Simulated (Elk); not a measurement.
# BeSe under changes of volume

One of the cells (16.616 Å³/atom); the others are scaled copies at fixed shape and fractional positions:

```xyz
2
Lattice="0.0000 2.5518 2.5518 2.5518 0.0000 2.5518 2.5518 2.5518 0.0000" Properties=species:S:1:pos:R:3 pbc="T T T"
Se    3.8277    3.8277    3.8277
Be    0.0000    0.0000    0.0000
```

* Program: Elk 11.2.3 (patched build)
* Functional: PBE
* Potentials or basis: APW+lo converged
* rgkmax: 10
* k mesh: 9 × 9 × 9
* Occupations: fermi-dirac, width 0.05 eV
* Spin: no spin polarisation

```csv
volume (Å³/atom),energy over the lowest point (meV/atom),gap on the mesh (eV)
15.313,?,?
15.639,47.10,2.52
15.965,29.88,2.57
16.616,7.85,2.66
16.942,2.31,2.70
17.268,0.00,2.74
```

What does the run at 15.313 Å³/atom give?

Energy over the lowest point 69.00 meV/atom; gap on the mesh 2.47 eV.

Worked out: A Birch-Murnaghan fit of order 3 (a polynomial in V^(-2/3)) to the other rows has its minimum at 17.36 Å³/atom, just outside them, with B0 = V·E''(V) = 76 GPa and B' = 3.8. It gives 68.99 meV/atom at 15.313 Å³/atom, against the run's 69.00. A straight line through the other rows of the gap, of slope 2.22 eV per unit of ln V, extrapolates to 2.48 eV, against the run's 2.47.

Energies are extrapolated to zero smearing.

Caveats: an odd mesh through Γ misses points on the zone boundary, where band edges often lie; some core charge leaks from the spheres. Spin-orbit coupling on Se is left out.

Run times: 6 timed runs behind this (PBE equation of state; inputs of 2 atoms) needed 98 s to 2.1 min of wall time each (median 1.9 min), on 4 threads of Intel Xeon Platinum 8175M (Skylake/Cascade Lake). Launch command: `OMP_NUM_THREADS=4 elk`. The hosts were shared with other jobs, which can slow a run.
